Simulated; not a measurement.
MgCrF₆ (R-3): does the start matter?

Computed with an electronic-structure code (plane waves, PAW): PBEsol+U, U_eff = 4.0 eV (Dudarev form) on Cr d, fully localised double counting, scalar-relativistic datasets, 420 eV, PAW set soft_2 (made for PBE), 5×5×5 mesh, Gaussian smearing of 0.05 eV.

```yaml
crystal:
  lattice:
    - [2.54550, 1.46965, 4.38100]
    - [-2.54550, 1.46965, 4.38100]
    - [0.00000, -2.93929, 4.38100]
  atoms:
    - { symbol: Mg, position: [0.50000, 0.50000, 0.50000] }
    - { symbol: Cr, position: [0.00000, 0.00000, 0.00000] }
    - { symbol: F, position: [0.34500, 0.75500, 0.14000] }
    - { symbol: F, position: [0.75500, 0.14000, 0.34500] }
    - { symbol: F, position: [0.14000, 0.34500, 0.75500] }
    - { symbol: F, position: [0.65500, 0.24500, 0.86000] }
    - { symbol: F, position: [0.24500, 0.86000, 0.65500] }
    - { symbol: F, position: [0.86000, 0.65500, 0.24500] }
```

The structure is that of a cell as deposited in COD, unrelaxed.

Cell and atoms stay fixed, and the cell was started in 11 ways, of which 1 didn't converge and is left out, without spin–orbit coupling. The starts were built for 2 d electrons on Cr, a formal count that the converged states needn't keep. Starting moments of the plain starts: Cr2 2.00 μB (atoms counted from 1).

Energies count from the lowest free state found; constrained states (a lock kept on the moments, or spin off) can lie above or below free ones. A natural orbital (eigenvector of a shell's occupation matrix) is counted as filled above 0.75 (0.9 in a metal) and as partly filled from 0.35 up to that; ↑ and ↓ are the spin channels.

```tsv
state	reached from	ΔE (meV/atom)	gap (eV)	P (GPa)	cell spin moment (μB)	site spin moments (μB)	shell filling	Hubbard energy (eV/cell)	flags
1	ferromagnetic start, free, symmetry kept, no search; ferromagnetic start, free, default search; ferromagnetic start, free, natural orbitals of the symmetric run filled by rank; 1 more	0.0	1.14	-1.3	2.00	Cr 1.70	Cr 2↑ 0↓, 3.92 e	2.99	–
2	site moments held at Cr2 1.79 μB (constrained)	1.3	0.95	–	2.00	Cr 1.79	Cr 2↑(+2 partly) 0↓, 3.92 e	2.96	–
3	total moment locked, 2.20 μB per cell (constrained)	25.0	metal	-0.4	2.20	Cr 1.79	Cr 2↑(+1 partly) 0↓, 3.94 e	2.96	–
4	total moment locked, 1.00 μB per cell (constrained)	117.2	metal	-1.2	1.00	Cr 0.89	Cr 0↑(+2 partly) 0↓(+1 partly), 3.98 e	3.37	–
5	total moment locked, 0.50 μB per cell (constrained)	134.2	metal	-1.3	0.50	Cr 0.52	Cr 0↑(+2 partly) 0↓(+1 partly), 3.99 e	3.39	–
6	total moment locked at zero, no site moments, 0.00 μB per cell (constrained)	282.4	metal	-2.1	0.00	under 0.05	Cr 0↑(+2 partly) 0↓(+2 partly), 4.03 e	4.11	–
7	no spin polarisation	282.4	metal	-2.1	0.00	under 0.05	Cr 0 filled, 2 partly in each spin, 4.03 e	4.11	–
```

The lowest free state (state 1) has 2 d electrons in filled orbitals, 2 of them unpaired, the high-spin filling, a gap of 1.14 eV and a whole-number cell moment of 2 μB, as a collinear insulator must have. Its natural occupations are Cr2 spin up: 0.31 0.34 0.34 0.97 0.97; Cr2 spin down: 0.13 0.13 0.18 0.27 0.27. Since all bands are wholly filled or empty, the fractional occupations (0.13, 0.18, 0.27, 0.31, 0.34) come from mixing of the shell with the neighbours' orbitals (covalency), not from partly filled bands. The Hubbard potential on a natural orbital is U(½ − λ), so on Cr2 an orbital at λ = 0.97 is pushed 2.5 eV below one at λ = 0.34 of the same spin (U × 0.63). The gap is 1.14 eV; it is smaller, since bands have width and a band edge can belong to other orbitals than these. The crystal field splits d orbitals too, which this count leaves out.

All 4 free starts end within 3 meV/atom of the lowest, but the starts that were left out might have ended elsewhere.

With one Cr ion in the cell, Cr moments can't oppose each other.

In the lowest free state the fixed cell carries a pressure of -1.3 GPa and forces up to 0.72 eV/Å; relaxing would change energies and could change the order of close states.

The lowest state found needn't be the ground state of this level of theory. For metallic states the mesh is coarse, so energy differences carry some meV/atom. U is one value of a scan, not fitted to this compound, so the states needn't resemble the real material's. Stress under a held lock on site moments or directions isn't converged. A gap on the mesh alone may shrink between mesh points. Site moments are integrated in small spheres and here fall short of the shell's N↑ − N↓.

Timing: 10 timed runs behind this (inputs of 8 atoms) needed 18 s to 4.7 min of wall time each (median 32 s), on 4 threads of AMD EPYC (Zen 3). Launch command: `dft run input.yaml --threads 4 --pin off --max-ram 6144MiB --backend cpu --events-out ev --progress --plain --runs-dir out`. The hosts were shared with other jobs. The program was a development build.
